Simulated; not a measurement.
# Notes on ScAlCO

```
Sc Al O C
1.0
     1.64968    2.85733    0.00000
    -1.64968    2.85733    0.00000
     0.00000   -1.90488   10.16018
Sc Al O C
2 2 2 2
Direct
  0.00000 0.00000 0.00000
  0.50000 0.50000 0.50000
  0.73919 0.73919 0.21757
  0.26081 0.26081 0.78243
  0.19972 0.19972 0.59916
  0.80028 0.80028 0.40084
  0.61816 0.61816 0.85448
  0.38184 0.38184 0.14552
```

Single point with PBE, no spin polarisation. Cutoff 420 eV, PAW datasets, 8×8×8 Γ-centred k mesh, fermi-dirac filling (width 0.1 eV).

Problem. What is the formation energy?

Solution. -1.69 eV an atom against the elements' usual phases (free molecules for gases, crystals otherwise, with no correction for O₂ or N₂), so it is bound against them; other compounds may still compete. Relaxing would lower it.

Problem. Is there a gap, and of what kind?

Solution. The gap is 0.37 eV, indirect (the least direct gap found is 1.16 eV).

Problem. Where is the largest force?

Solution. The largest is on Al4 (and as large on other atoms): 0.21 eV/Å, components (0.00, 0.00, 0.21). It makes 180° with the line to a nearest neighbour, O5 at 1.86 Å, pointing away from it.

Problem. Which orbitals make up the band edges?

Solution. Within 0.7 eV of the edges, the states project mainly on C p (82 %) below the gap and on Sc d (83 %) above it.

Problem. What does the stress say?

Solution. The pressure is -2.7 GPa (compression positive), so with the atoms held at these fractions the cell would first shrink.

Origin: a database entry at a rescaled volume.

The run behind this (8 atoms in its input) needed 84 s of wall time on one thread (processor not recorded). The program was a development build.
